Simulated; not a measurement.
## GaP: strain and displacement

```xyz
2
Lattice="0.0000 2.7252 2.7252 2.7252 0.0000 2.7252 2.7252 2.7252 0.0000" Properties=species:S:1:pos:R:3 pbc="T T T"
Ga    0.0000    0.0000    0.0000
P     4.0879    4.0879    4.0879
```

Atom numbers follow the list: Ga1, P2.

The cell comes from COD entry 9008846, which wasn't checked; take it as a given geometry.

All numbers below come from DFT, LDA, all-electron PAW with datasets made for the crystal, scalar-relativistic.

Sampling and basis: a Γ-centred 10×10×10 k mesh, Fermi–Dirac smearing of 0.05 eV, cutoff 240 eV (chosen by the program for this cell), no spin polarisation.

The unchanged cell is at -2.73 GPa.

Semilocal functionals give too small gaps.

x, y and z are the Cartesian axes of the cell as listed; fractional coordinates follow a strain, and an engineering shear is twice the off-diagonal strain component.

Vzz stands for the principal value of largest size of the field-gradient tensor, whatever its axis.

(1) One change gave: energy change +2 meV/atom; stress change (xx, yy, zz, yz, xz, xy) 0.04, 0.04, 0.04, -0.85, -0.85, -0.85 GPa, compression positive; change of the force on Ga1 (-0.063, -0.063, -0.063) eV/Å; Vzz in 10²¹ V/m²: Ga1 0 → 0.89 (η = 0.00), P2 0 → 0.37 (η = 0.00); gap on the k mesh 1.45 → 1.43 eV. Which change was it?
A. equal xy, yz and zx engineering shear strains of -1 %
B. equal xy, yz and zx engineering shear strains of -3 %
C. equal xy, yz and zx engineering shear strains of -2 %
D. equal xy, yz and zx engineering shear strains of +1 %
E. equal xy, yz and zx engineering shear strains of +2 %
F. equal xy, yz and zx engineering shear strains of +3 %

Answers

(1) D. For equal xy, yz and zx engineering shear strains of -3 %: energy change +15 meV/atom; stress change (xx, yy, zz, yz, xz, xy) 0.34, 0.34, 0.34, 2.79, 2.79, 2.79 GPa, compression positive; change of the force on Ga1 (0.249, 0.249, 0.249) eV/Å; Vzz in 10²¹ V/m²: Ga1 0 → -2.70 (η = 0.00), P2 0 → -1.13 (η = 0.00); gap on the k mesh 1.45 → 1.08 eV. For equal xy, yz and zx engineering shear strains of -1 %: energy change +2 meV/atom; stress change (xx, yy, zz, yz, xz, xy) 0.04, 0.04, 0.04, 0.89, 0.89, 0.89 GPa, compression positive; change of the force on Ga1 (0.073, 0.073, 0.073) eV/Å; Vzz in 10²¹ V/m²: Ga1 0 → -0.90 (η = 0.00), P2 0 → -0.37 (η = 0.00); gap on the k mesh 1.45 → 1.35 eV. For equal xy, yz and zx engineering shear strains of +2 %: energy change +6 meV/atom; stress change (xx, yy, zz, yz, xz, xy) 0.14, 0.14, 0.14, -1.66, -1.66, -1.66 GPa, compression positive; change of the force on Ga1 (-0.118, -0.118, -0.118) eV/Å; Vzz in 10²¹ V/m²: Ga1 0 → 1.79 (η = 0.00), P2 0 → 0.74 (η = 0.00); gap on the k mesh 1.45 → 1.38 eV. For equal xy, yz and zx engineering shear strains of -2 %: energy change +7 meV/atom; stress change (xx, yy, zz, yz, xz, xy) 0.15, 0.15, 0.15, 1.81, 1.81, 1.81 GPa, compression positive; change of the force on Ga1 (0.155, 0.155, 0.155) eV/Å; Vzz in 10²¹ V/m²: Ga1 0 → -1.80 (η = 0.00), P2 0 → -0.75 (η = 0.00); gap on the k mesh 1.45 → 1.21 eV. For equal xy, yz and zx engineering shear strains of +3 %: energy change +14 meV/atom; stress change (xx, yy, zz, yz, xz, xy) 0.31, 0.31, 0.31, -2.44, -2.44, -2.44 GPa, compression positive; change of the force on Ga1 (-0.165, -0.165, -0.165) eV/Å; Vzz in 10²¹ V/m²: Ga1 0 → 2.67 (η = 0.00), P2 0 → 1.10 (η = 0.00); gap on the k mesh 1.45 → 1.32 eV.

Time and hardware: 7 timed runs behind this (inputs of 2 atoms) took 10 to 21 s of wall time each (median 14 s), on one thread of Arm Neoverse V2 or Intel Xeon Platinum 8375C (Ice Lake). Launch command: `dft run input.yaml --threads 1 --pin off --max-ram 3072MiB --backend cpu --events-out ev --progress --plain --runs-dir out`. The hosts were shared with other jobs. The program was a development build.
